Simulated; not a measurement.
HF on a (001) slab of WS₂ (R3m (No. 160)), 3 planes, outer planes S (top) and S (bottom), 1 a cell of 34.5 Å², relaxed and still whole (its atoms last):

```xyz
14
Lattice="6.3144 0.0000 0.0000 -3.1572 5.4684 0.0000 0.0000 0.0000 21.5393" Properties=species:S:1:pos:R:3 pbc="T T T"
S     3.1572    1.8228    8.0000
S     1.5786    4.5570    8.0000
S     0.0000    1.8228    8.0000
S    -1.5786    4.5570    8.0000
W     1.5783    0.9150    9.5774
W     0.0041    3.6432    9.5756
W     4.7362    0.9112    9.5785
W     3.1540    3.6441    9.5774
S     3.1580    1.8224   11.1569
S     1.5775    4.5566   11.1560
S    -0.0002    1.8240   11.1560
S    -1.5748    4.5548   11.1445
F     6.5879   -0.1623   13.9489
H     7.2205   -0.5200   13.3529
```

Level of theory: DFT PBE+D3(BJ), scalar-relativistic, plane waves, PAW. Settings: cutoff 420 eV, Γ-centred mesh 3×3×1 on the computed 14-atom cell, Gaussian smearing of 0.05 eV; no spin polarisation. The cell repeats along c with a dipole correction in the vacuum.

It binds with 0.15 eV a molecule against the clean slab and the free molecule (no zero-point or thermal terms); its shortest contact is H–S 2.34 Å. Take first-order desorption with no barrier to adsorption, no reaction on the face and an assumed prefactor of 10^13 s⁻¹.

Q: How long does a molecule stay at 300 K?

A: τ = ν⁻¹·exp(E/k_BT) with k_BT = 0.0259 eV: E/k_BT = 5.8, so τ ≈ 3×10^-11 s. At about one hit a site a second (10⁻⁶ mbar) the coverage is near τ × 1 s⁻¹, so a layer needs more than atmospheric pressure.

Q: Where does its peak lie in a desorption experiment heated at 1 K/s?

A: The peak obeys E/(k_B·T_p²) = (ν/β)·exp(−E/k_BT_p). Solving gives T_p ≈ 57 K (E/k_BT_p = 30.6). An error of 0.1 eV in E moves it by about 38 K, and larger molecules have larger prefactors, which lowers it.

Q: Is this physisorption or chemisorption?

A: The tightest contact, H–S 2.34 Å, is 1.72 times the sum of covalent radii, and deformation and lateral interaction add up to +0.01 eV; under 0.01 e cross the plane between them. This is physisorption.

The reference crystal is a form of WS2, which isn't its usual structure.

Wall times, where recorded: PBE+D3(BJ) single point (3 runs, 2 to 14 atoms), 2 to 11 s each on 2 threads; PBE+D3(BJ) cell relaxation (3 atoms), 29 s on one thread; PBE+D3(BJ) relaxation (5 runs, 2 to 14 atoms), 19 s to 2.8 min each on 1 to 2 threads. They ran on various AMD EPYC, Arm Neoverse and Intel Xeon processors (where recorded). Launch command of the longest: `dft run input.yaml --threads 2 --pin off --max-ram 6144MiB --backend cpu --events-out ev --progress --plain --runs-dir out`. This isn't a like-for-like benchmark. Some hosts were shared, so the times are rough. The program was a development build.
